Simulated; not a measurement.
# Mg2Ti under changes of volume

One of the cells (20.368 Å³/atom); the others are scaled copies at fixed shape and fractional positions:

```
CELL_PARAMETERS angstrom
5.77330 -1.48006 0.00000
5.77330 1.48006 0.00000
-1.63942 0.00000 7.15086
ATOMIC_POSITIONS crystal
Ti 0.79854 0.79854 0.38083
Ti 0.20146 0.20146 0.61917
Mg 0.14173 0.14173 0.02313
Mg 0.52943 0.52943 0.31199
Mg 0.47057 0.47057 0.68801
Mg 0.85827 0.85827 0.97687
```

The cell comes from a database or a generator and needn't be the stable form of this composition.

```yaml
Program: an electronic-structure code
Functional: PBE
Potentials_or_basis: built-in PAW
Cutoff: "420 eV (not typed: the program's choice for these potentials)"
k_mesh: 9 × 9 × 4
Occupations: fermi-dirac, width 0.05 eV
Spin: no spin polarisation
```

```csv
volume (Å³/atom),energy over the lowest point (meV/atom),pressure (GPa),largest force (eV/Å)
19.146,?,?,?
19.553,8.12,2.9,0.170
19.960,2.44,1.6,0.099
20.368,0.00,0.4,0.070
20.775,0.52,-0.7,0.088
21.182,3.73,-1.7,0.146
21.590,9.38,-2.7,0.207
```

Question: What does the run at 19.146 Å³/atom give?

Answer: Energy over the lowest point 17.38 meV/atom; pressure 4.4 GPa; largest force 0.250 eV/Å.

Worked out: A Birch-Murnaghan fit of order 3 (a polynomial in V^(-2/3)) to the other rows has its minimum at 20.49 Å³/atom with B0 = V·E''(V) = 57 GPa and B' = 3.8 at fixed shape and positions, which overstates the stiffness. It gives 17.38 meV/atom at 19.146 Å³/atom, against the run's 17.38, and -dE/dV = 4.4 GPa, against 4.4.

Energies are extrapolated to zero smearing.

Cost: 7 timed runs behind this (PBE single point; inputs of 6 atoms) took 7.8 to 12 s of wall time each (median 8.5 s), on 2 threads of Arm Neoverse V2. Launch command: `dft run input.yaml --threads 2 --pin off --max-ram 5120MiB --backend cpu --events-out ev --progress --plain --runs-dir out`. The hosts were shared, so the times are rough. The program was a development build.
